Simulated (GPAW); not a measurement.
Runs of GPAW 26.7.0 on MgAl2C2. The structure is trigonal, space group P-3m1 (No. 164). Conventional cell: a = 3.377 Å, b = 3.377 Å, c = 5.817 Å, α = 90.00°, β = 90.00°, γ = 120.00°. Around Al (site symmetry 3m) lie 4 C at 2.06 to 2.08 Å. Around Mg (site symmetry -3m) lie 6 C at 2.49 Å. C (site symmetry 3m) has 4 Al at 2.06 to 2.08 Å as nearest neighbours. 

```tsv
level	potentials or basis	eigensolver	gap on the mesh (eV)	pressure (GPa)	largest force (eV/Å)
LDA	the program's PAW data sets (release 1.2.1) made for this functional, pw	-	1.63	-3.2	(c)
PBEsol	PAW data sets generated in the run's folder for this functional, pw	-	1.58	(d)	3.07
RPBE	the program's PAW data sets (release 1.2.1) made for this functional, pw	-	1.66	(a)	3.13
PBE	GPAW PAW data sets (gpaw-data 1.2.1), pw	-	1.65	3.5	3.10
revPBE	the program's PAW data sets (release 1.2.1) made for this functional, pw	-	1.66	6.0	3.12
BLYP	PAW data sets generated in the run's folder for this functional, pw	davidson	1.95	(b)	3.15
```

Alike in all rows: task band structure; no spin polarisation; cell as given; k mesh 7 × 7 × 4; cutoff (eV) 800; smearing fermi-dirac 0.05 eV.

Estimate the missing entries.

(a) 6.7; (b) 5.2; (c) 3.03; (d) 1.1.

Caveats: forces of over 1 eV/Å show positions far from the minimum, so gaps and moduli don't describe the material at rest.

A k mesh can miss the band edges.

Wall times with 5 atoms in the input: revPBE band structure, 1.7 min; PBEsol band structure, 1.7 min; BLYP band structure, 1.8 min; PBE band structure, 1.8 min; RPBE band structure, 1.8 min; LDA band structure, 1.8 min. They ran on one thread of AMD EPYC 7R43 (Zen 3). Each time covers all that its run computed. The hosts were shared with other jobs.
